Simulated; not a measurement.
# Ta2CN (P4/mmm): convergence with wavefunction cutoff

Aim: find how far wavefunction cutoff must go before the results for Ta2CN settle, at PBEsol. This setting moves, with any that are tied to it; all else stays.

Everything below comes from runs of the program. Logs are shortened: lines on timing, memory, paths and dates and some standing lists are left out, and cuts for length are marked.

**1. Starting point**

The structure is tetragonal, space group P4/mmm (No. 123). The conventional cell has a = 3.147 Å, b = 3.147 Å, c = 4.458 Å, α = 90.00°, β = 90.00°, γ = 90.00°. Ta (site symmetry 4/mmm) has 4 C at 2.23 Å and 2 N at 2.23 Å as nearest neighbours. Ta (site symmetry 4/mmm) has 4 N at 2.23 Å and 2 C at 2.23 Å as nearest neighbours. N (site symmetry 4/mmm) is surrounded by 6 Ta at 2.23 Å. C (site symmetry 4/mmm) has 6 Ta at 2.23 Å as nearest neighbours.

The cell comes from a database or a generator and needn't be the stable form of this composition.

**2. With wavefunction cutoff 200 eV**

input.yaml reads:

```yaml
crystal:
  lattice:
    - [3.146767, 0.0, 0.0]
    - [0.0, 3.146767, 0.0]
    - [0.0, 0.0, 4.4577]
  atoms:
    - { symbol: Ta, position: [0.5, 0.5, 0.5] }
    - { symbol: Ta, position: [0.0, 0.0, 0.0] }
    - { symbol: "N", position: [0.5, 0.5, 0.0] }
    - { symbol: C, position: [0.0, 0.0, 0.5] }
hamiltonian:
  xc: pbesol
  pseudopotentials: { kind: paw }
kpoints:
  mp_grid: { grid: [7, 7, 5] }
scf:
  occupations: { method: cold, width: 0.05 }
output:
  forces: true
  stress: true
  eigenvalues: true
basis:
  ecutwfc: "200 eV"
```

Potentials or basis: built-in PAW.

Started as:

```sh
> dft run input.yaml --threads 2 --pin off --max-ram 5632MiB --backend cpu --events-out ev --progress --plain --runs-dir out
```

The program printed:

```text
Warning: basis.ecutwfc = 200 eV is below the records' recommended 420 eV, and the density's cutoff is lower with it unless basis.ecutrho_ratio is high enough to keep the records' density cutoff: compare with a run at a higher cutoff
Warning: RAYON_NUM_THREADS=2 ignored (pool sized by the plan → 2); use --threads N
Engine: dft, aarch64-unknown-linux-gnu
Pseudopotentials: kind: paw
Pseudopotential: Ta, paw, valence charge 13, recommended cutoff 420 eV (normal), Ta.paw
Pseudopotential: N, paw, valence charge 5, recommended cutoff 420 eV (normal), N.paw
Pseudopotential: C, paw, valence charge 4, recommended cutoff 420 eV (normal), C.paw
Functional definition: PBEsol
  exchange = pbesol_x
  correlation = pbesol_c
Crystal: 4 atoms, lattice volume = 44.141 Å³
Basis set: ecut = 200 eV, 287 PW (Γ), exchange–correlation on 30×30×48 points (8 copies of the dense FFT grid, shifted against one another)
Bands: 22, of which v1, the nominal top of the filled ones, is band 18 counted from 1 (17 counted from 0)
Symmetry: 16 space group operations
Space group: P4/mmm (ITA 123), of the structure as read, at distance tolerance 3.5e-5 Å
k-points: 30 of 245
Non-local potential: Ta, projectors of the file, l = 0: 3, l = 1: 2, l = 2: 2, l = 3: 1
Non-local potential: N, projectors of the file, l = 0: 2, l = 1: 2, l = 2: 1
Non-local potential: C, projectors of the file, l = 0: 2, l = 1: 2, l = 2: 1
PAW form: soft (Blöchl's): semilocal exchange-correlation on the pseudo side does not see the compensation charge
PAW frozen core: Ta, regenerated for the run's functional, and the local potential with it (the file was generated under x = pbe(κ = 0.804, μ = 0.2195149727645171), c = pbe(β = 0.06672455060314922))
PAW frozen core: N, regenerated for the run's functional, and the local potential with it (the file was generated under x = pbe(κ = 0.804, μ = 0.2195149727645171), c = pbe(β = 0.06672455060314922))
PAW frozen core: C, regenerated for the run's functional, and the local potential with it (the file was generated under x = pbe(κ = 0.804, μ = 0.2195149727645171), c = pbe(β = 0.06672455060314922))
PAW one-centre angular grid: Ta, 590 points (default); XC on 64 Gauss nodes
PAW one-centre angular grid: N, 110 points (default); XC on 64 Gauss nodes
PAW one-centre angular grid: C, 110 points (default); XC on 64 Gauss nodes
Initial density: superposition of atomic densities (neutral atoms: chi_scale 0, normalization atom), corrected by the library's trained network
Initial wavefunctions: pseudopotential atomic-orbital guess
Functional: x = pbesol(κ = 0.804, μ = 0.12345679012345678), c = pbesol(β = 0.046)
SCF iter   1: F=—  HF=-20235.249310 eV  |F-HF|=—  |Δ(HF+E_count)|=         —  Δρ=7.04e-2  dr2=1.34e0  ethr=1.77e-3  ⟨swp⟩=4.4  Hψ=2828  notcnv=0
preconditioner: auto → none  [insulator: Δε(μ)=0.054 eV  Ē_g=8.945 eV  σ=0.050 eV  W_gap=0.59  n_scr=14 (ndim 8)  ℏωp=24.4 eV  f_vac=0.000  D(μ)=3.33/eV (n_scr^D=36)  ε∞_Penn≈8.4]
SCF iter   2: F=—  HF=-20234.837712 eV  |F-HF|=—  |Δ(HF+E_count)|=   4.12e-1  S|Δr|=    0.00e0  Δρ=2.44e-2  dr2=9.70e-2  ethr=1.77e-3  ⟨swp⟩=2.0  Hψ=1311  notcnv=0  defer=9
SCF iter   3: F=—  HF=-20234.812746 eV  |F-HF|=—  |Δ(HF+E_count)|=   2.50e-2  S|Δr|=    0.00e0  Δρ=5.32e-3  dr2=3.49e-3  ethr=2.77e-4  ⟨swp⟩=2.0  Hψ=1056  notcnv=0  defer=9
SCF iter   4: F=—  HF=-20234.813121 eV  |F-HF|=—  |Δ(HF+E_count)|=   3.75e-4  S|Δr|=    0.00e0  Δρ=6.68e-4  dr2=3.41e-4  ethr=9.97e-6  ⟨swp⟩=2.6  Hψ=933  notcnv=0  defer=9
SCF iter   5: F=—  HF=-20234.813065 eV  |F-HF|=—  |Δ(HF+E_count)|=   5.66e-5  S|Δr|=    0.00e0  Δρ=1.20e-4  dr2=3.77e-6  ethr=9.75e-7  ⟨swp⟩=2.1  Hψ=765  notcnv=0  defer=9
SCF iter   6: F=—  HF=-20234.812651 eV  |F-HF|=—  |Δ(HF+E_count)|=   4.14e-4  S|Δr|=    0.00e0  Δρ=3.77e-5  dr2=4.45e-7  ethr=1.08e-8  ⟨swp⟩=2.1  Hψ=1159  notcnv=0  defer=9
SCF iter   7: F=-20234.812651 eV  HF=-20234.812651 eV  |F-HF|=1.10e-9  |Δ(HF+E_count)|=   7.85e-8  S|Δr|=    0.00e0  Δρ=1.04e-5  dr2=1.61e-8  ethr=2.86e-10  ⟨swp⟩=5.3  Hψ=2190  notcnv=0
SCF 1 converged in 7 iterations: F = -20234.812651 eV  dr2 = 1.61e-8
SCF converged after 7 iterations
Stability not checked: this state was not tested for a lower state beside it, because cold or Methfessel-Paxton smearing, or corrected tetrahedra, fill the levels in a way that the test cannot read (fill_not_monotonic; see scf.lower_state_search)
Free energy (F): -20234.812651 eV
Harris-Foulkes:  -20234.812651 eV  (|F-HF|=1.10e-9)
Internal energy: -20234.812185 eV  (E = F + TS)
E sigma→0 (E₀):  -20234.812496 eV
Entropy (-TS):   -0.000466 eV (-0.116 meV/atom)
Fermi energy:    20.448729 eV
--- Per-component energies (eV) ---
  E_band       = -129.542413
  E_kinetic    = 952.891499
  E_local      = -1142.723781  (includes V_loc(G=0)·N_el)
  E_nonlocal   = 95.091931
  E_hartree    = 382.356126
  E_xc         = -544.375058
  E_vxc        = -547.752473  (∫ρ·V_xc dr)
  E_paw        = -16758.381747  (= ΣΔE_a)
  E_vpaw       = -251.771688  (= ΣTr[D̂ρ^β])
  E_aug_tail   = 0.009730  (compensation charges beyond the density's cutoff)
  E_ewald      = -3220.157377
  E_core_change = 0.476492  (= ΣΔE_core)
  E_smearing   = -0.000466  (= −TS)
  E_closure    = 0.000000  (closes the sum)
  Σ components = -20234.812651   (vs F -20234.812651, Δ=0.00e0)
--- Forces (eV/Å), atoms counted from 1 ---
  atom   1  Ta     0.00000000     0.00000000     0.00000000
  atom   2  Ta    -0.00000000     0.00000000     0.00000000
  atom   3  N      0.00000000    -0.00000000     0.00000000
  atom   4  C      0.00000000    -0.00000000     0.00000000
  max |Σ_I F_I| component: 2.58e-29 eV/Å
--- Stress (GPa, compression-positive) ---
      -12.226842       0.000000       0.000000
        0.000000     -12.226842       0.000000
        0.000000       0.000000      -8.804222
  P = ⅓ Tr σ = -11.0860 GPa (-110.860 kbar)
--- Band table (eV; the first three rows and the last of 30) ---
  k-point 0: bands = ["-49.3126", "-49.0949", "-15.8550", "-15.5087", "-15.5087", "-15.1413", "-15.0717", "-15.0717", "2.0497", "6.2619", "14.4230", "15.4332", "16.4926", "16.4926", "18.5346", "18.6902", "18.6902", "18.7014", "19.2693", "19.2693", "20.7161", "20.7601"]
  k-point 1: bands = ["-49.3113", "-49.0964", "-15.7285", "-15.4717", "-15.4717", "-15.3308", "-15.1183", "-15.1183", "2.2689", "6.4601", "13.8959", "15.6610", "16.2635", "16.2635", "16.3347", "18.1464", "18.1464", "18.2211", "20.3318", "20.3318", "20.9228", "22.0254"]
  k-point 2: bands = ["-49.3089", "-49.0988", "-15.6411", "-15.4671", "-15.4226", "-15.4226", "-15.1443", "-15.1443", "2.6629", "6.7974", "13.0304", "14.2651", "16.0219", "16.0219", "16.3031", "17.2619", "17.8272", "17.8272", "21.3717", "21.9268", "21.9268", "21.9504"]
  k-point 29: bands = ["-49.2792", "-49.0701", "-15.7301", "-15.7183", "-15.5643", "-15.4427", "-15.4365", "-15.3818", "3.3448", "8.1024", "13.3179", "13.5825", "14.0684", "15.0919", "15.1377", "15.2569", "20.0656", "20.1171", "22.3078", "22.3442", "23.9206", "24.2499"]
```

Wall time 0.7 s (2 threads of Arm Neoverse V1, shared host); peak memory 0.26 GiB.

What came out:

| Item | Value |
| --- | --- |
| Free energy | -20234.8127 eV |
| Pressure | -11.1 GPa |
| Band gap on the k mesh | none (metal or under the smearing width) |

**3. With wavefunction cutoff 250 eV**

input.yaml, as its differences from that of step 2:

```diff
@@ -22,2 +22,2 @@
 basis:
-  ecutwfc: "200 eV"
+  ecutwfc: "250 eV"
```

Potentials or basis: built-in PAW.

Started as:

```sh
> dft run input.yaml --threads 2 --pin off --max-ram 5632MiB --backend cpu --events-out ev --progress --plain --runs-dir out
```

It took 0.93 s on 2 threads of Arm Neoverse V1, shared host; peak memory 0.28 GiB.

What came out:

| Item | Value |
| --- | --- |
| Free energy | -20239.8176 eV |
| Pressure | -11.6 GPa |
| Band gap on the k mesh | none (metal or under the smearing width) |

**4. With wavefunction cutoff 300 eV**

input.yaml, as its differences from that of step 3:

```diff
@@ -22,2 +22,2 @@
 basis:
-  ecutwfc: "250 eV"
+  ecutwfc: "300 eV"
```

Started as:

```sh
> dft run input.yaml --threads 2 --pin off --max-ram 5632MiB --backend cpu --events-out ev --progress --plain --runs-dir out
```

Wall time 0.84 s (2 threads of Arm Neoverse V1, shared host); peak memory 0.28 GiB.

Results:

```yaml
Free_energy: -20241.1495 eV
Pressure: -9.4 GPa
Band_gap_on_the_k_mesh: none (metal or under the smearing width)
```

**5. With wavefunction cutoff 350 eV**

input.yaml, as its differences from that of step 4:

```diff
@@ -22,2 +22,2 @@
 basis:
-  ecutwfc: "300 eV"
+  ecutwfc: "350 eV"
```

Started as:

```sh
> dft run input.yaml --threads 2 --pin off --max-ram 5632MiB --backend cpu --events-out ev --progress --plain --runs-dir out
```

Wall time 0.92 s (2 threads of Arm Neoverse V1, shared host); peak memory 0.29 GiB.

What came out:

| Property | Result |
| --- | --- |
| Free energy | -20241.4861 eV |
| Pressure | -9.9 GPa |
| Band gap on the k mesh | none (metal or under the smearing width) |

**6. With wavefunction cutoff 400 eV**

input.yaml, as its differences from that of step 5:

```diff
@@ -22,2 +22,2 @@
 basis:
-  ecutwfc: "350 eV"
+  ecutwfc: "400 eV"
```

Potentials or basis: built-in PAW.

Started as:

```sh
> dft run input.yaml --threads 2 --pin off --max-ram 5632MiB --backend cpu --events-out ev --progress --plain --runs-dir out
```

It took 1 s on 2 threads of Arm Neoverse V1, shared host; peak memory 0.31 GiB.

The run converged. Its results:

| Property | Result |
| --- | --- |
| Free energy | -20241.5727 eV |
| Pressure | -9.8 GPa |
| Band gap on the k mesh | none (metal or under the smearing width) |

**7. With wavefunction cutoff 450 eV**

input.yaml, as its differences from that of step 6:

```diff
@@ -22,2 +22,2 @@
 basis:
-  ecutwfc: "400 eV"
+  ecutwfc: "450 eV"
```

Started as:

```sh
> dft run input.yaml --threads 2 --pin off --max-ram 5632MiB --backend cpu --events-out ev --progress --plain --runs-dir out
```

Run time: 1.1 s. Hardware: 2 threads of Arm Neoverse V1, shared host; peak memory 0.32 GiB.

It converged, with:

- Free energy: -20241.5908 eV
- Pressure: -9.9 GPa
- Band gap on the k mesh: none (metal or under the smearing width)

**8. With wavefunction cutoff 500 eV**

input.yaml, as its differences from that of step 7:

```diff
@@ -22,2 +22,2 @@
 basis:
-  ecutwfc: "450 eV"
+  ecutwfc: "500 eV"
```

Started as:

```sh
> dft run input.yaml --threads 2 --pin off --max-ram 5632MiB --backend cpu --events-out ev --progress --plain --runs-dir out
```

Run time: 1.2 s. Hardware: 2 threads of Arm Neoverse V1, shared host; peak memory 0.33 GiB.

It converged, with:

- Free energy: -20241.5925 eV
- Pressure: -9.9 GPa
- Band gap on the k mesh: none (metal or under the smearing width)

**9. With wavefunction cutoff 600 eV**

input.yaml, as its differences from that of step 8:

```diff
@@ -22,2 +22,2 @@
 basis:
-  ecutwfc: "500 eV"
+  ecutwfc: "600 eV"
```

Potentials or basis: built-in PAW.

Started as:

```sh
> dft run input.yaml --threads 2 --pin off --max-ram 5632MiB --backend cpu --events-out ev --progress --plain --runs-dir out
```

It took 1.5 s on 2 threads of Arm Neoverse V1, shared host; peak memory 0.35 GiB.

It converged, with:

```
Free energy            : -20241.5935 eV
Pressure               : -9.9 GPa
Band gap on the k mesh : none (metal or under the smearing width)
```

**10. With wavefunction cutoff 800 eV**

input.yaml, as its differences from that of step 9:

```diff
@@ -22,2 +22,2 @@
 basis:
-  ecutwfc: "600 eV"
+  ecutwfc: "800 eV"
```

Started as:

```sh
> dft run input.yaml --threads 2 --pin off --max-ram 5632MiB --backend cpu --events-out ev --progress --plain --runs-dir out
```

Run time: 2.1 s. Hardware: 2 threads of Arm Neoverse V1, shared host; peak memory 0.38 GiB.

It converged, with:

```
Free energy            : -20241.5945 eV
Pressure               : -9.9 GPa
Band gap on the k mesh : none (metal or under the smearing width)
```

**11. Summary**

```tsv
wavefunction cutoff	energy less the tightest run, at zero smearing (meV/atom)	pressure (GPa)	SCF cycles	CPU time (s)	peak memory (GiB)
200 eV	1695.54	-11.09	7	1.2	0.26
250 eV	444.22	-11.62	6	1.6	0.28
300 eV	111.27	-9.40	6	1.5	0.28
350 eV	27.12	-9.89	6	1.6	0.29
400 eV	5.47	-9.83	6	1.9	0.31
450 eV	0.94	-9.86	6	2	0.32
500 eV	0.50	-9.86	6	2.2	0.33
600 eV	0.25	-9.87	6	2.8	0.35
800 eV	0.00	-9.87	6	4	0.38
```

Against the tightest run, the energy stays within 1 meV/atom from 450 eV on; the pressure stays within 0.1 GPa from 350 eV on. The tightest run that finished is the yardstick and may itself not be fully converged.

Caveats: the PAW data sets come from PBE, with cores solved anew for the run's functional, which leaves a small shift of forces and pressure.
